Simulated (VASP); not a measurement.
Runs of VASP 6.6.1 on TaS2. The structure is hexagonal, space group P6_3/mmc (No. 194). The conventional cell has a = 3.339 Å, b = 3.339 Å, c = 12.551 Å, α = 90.00°, β = 90.00°, γ = 120.00°. Around Ta (site symmetry -6m2) lie 6 S at 2.47 Å. S (site symmetry 3m) has 3 Ta at 2.47 Å as nearest neighbours. The cell is a database's computed one.

```csv
task,level,potentials or basis,spin,cell,k mesh,cutoff (eV),smearing,gap on the mesh (eV),pressure (GPa),relaxed volume (Å³/atom),largest force (eV/Å)
single point,PBE,"VASP PAW PBE potentials, release 64 (Ta_pv, S)",off,as given,9 × 9 × 3,520,gaussian 0.011 eV,none,1.4,-,0.21
relaxation of cell and atoms,LDA,"VASP PAW LDA potentials, release 64 (Ta_pv, S)",off,relaxed,9 × 9 × 3,600,fermi-dirac 0.05 eV,none,0.0,(a),0.01
band structure,PBE,"VASP PAW PBE potentials, release 64 (Ta_pv, S)",off,as given,9 × 9 × 3,520,fermi-dirac 0.05 eV,-,1.4,-,0.20
relaxation of cell and atoms,PBE,"VASP PAW PBE potentials, release 64 (Ta_pv, S)",off,relaxed,9 × 9 × 3,600,fermi-dirac 0.05 eV,none,0.0,22.08,0.01
```

Task: Fill in the values left out.

Result: (a) 17.88.

Caveats: this functional lacks dispersion, which binds the layers, so the pressure and a relaxed spacing across them are unreliable (some runs); spin-orbit coupling is left out, which moves the levels of the heavy elements (some runs).

A k mesh can miss the band edges, and the runs leave out spin-orbit coupling on Ta.

A gap of «none» marks a metal or a gap under the smearing width.

Wall times with 6 atoms in the input: PBE single point, 2.2 min; PBE band structure, 9.8 min; LDA cell relaxation, 25 min; PBE cell relaxation, 28 min. They ran on one MPI rank of AMD EPYC 7R13 (Zen 3). Launch command: `mpirun -np 1 vasp_std > vasp.out`. Each time covers all that its run computed. The hosts were shared with other jobs, which can slow a run.
